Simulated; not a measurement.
The system is NbCo2.

```
Nb Co
1.0
     0.00000    3.38700    3.38700
     3.38700    0.00000    3.38700
     3.38700    3.38700    0.00000
Nb Co
2 4
Direct
  0.75000 0.75000 0.75000
  0.50000 0.50000 0.50000
  0.12500 0.62500 0.12500
  0.12500 0.12500 0.62500
  0.62500 0.12500 0.12500
  0.12500 0.12500 0.12500
```

```yaml
Program: an electronic-structure code
Task: single point
Functional: PBE
Potentials_or_basis: built-in PAW
Cutoff: "420 eV (not typed: the program's choice for these potentials)"
k_mesh: 7 × 7 × 7
Occupations: fermi-dirac, width 0.05 eV
Spin: collinear spin, ferromagnetic start
Starting_moments: "[0.0, 0.0, 2.0, 2.0, 2.0, 2.0] μB"
```

On this cell: pressure -4.3 GPa; largest force zero by symmetry; net moment 1.04 μB per cell; site moments Nb -0.03; Co +0.29 μB; band gap on the k mesh none (metal or under the smearing width).

The same run follows on a disturbed copy (atoms moved at random, drawn with an rms of 0.05 Å):

```
Nb Co
1.0
     0.00000    3.38700    3.38700
     3.38700    0.00000    3.38700
     3.38700    3.38700    0.00000
Nb Co
2 4
Direct
  0.75178 0.75176 0.75474
  0.48906 0.49505 0.51281
  0.12023 0.63354 0.11197
  0.13313 0.12135 0.62870
  0.63027 0.12385 0.12986
  0.11965 0.12799 0.12349
```

What does the disturbed cell give?

The energy (extrapolated to zero smearing) moves by +9.7 meV/atom; pressure -3.8 GPa; largest force 0.704 eV/Å; net moment 1.03 μB per cell; site moments Nb -0.03; Co +0.27, +0.29, +0.28 μB; band gap on the k mesh none (metal or under the smearing width).

Forces in eV/Å, atoms in the order of the input:
```
Nb  -0.026 -0.114 -0.253
Nb  -0.103  0.036  0.384
Co  -0.101  0.606 -0.343
Co  -0.076 -0.586  0.268
Co   0.136 -0.470 -0.197
Co   0.169  0.528  0.141
```

Stress tensor (GPa, compression positive):
```
-3.91 -0.50 -0.19
-0.50 -3.64  0.10
-0.19  0.10 -3.76
```

Run times: of two timed runs behind this (PBE single point; inputs of 6 atoms), the shorter needed 11 s of wall time and the longer 3 min, on 2 threads of Arm Neoverse V2. Launch command: `dft run input.yaml --threads 2 --pin off --max-ram 5120MiB --backend cpu --events-out ev --progress --plain --runs-dir out`. The hosts were shared with other jobs. The program was a development build.
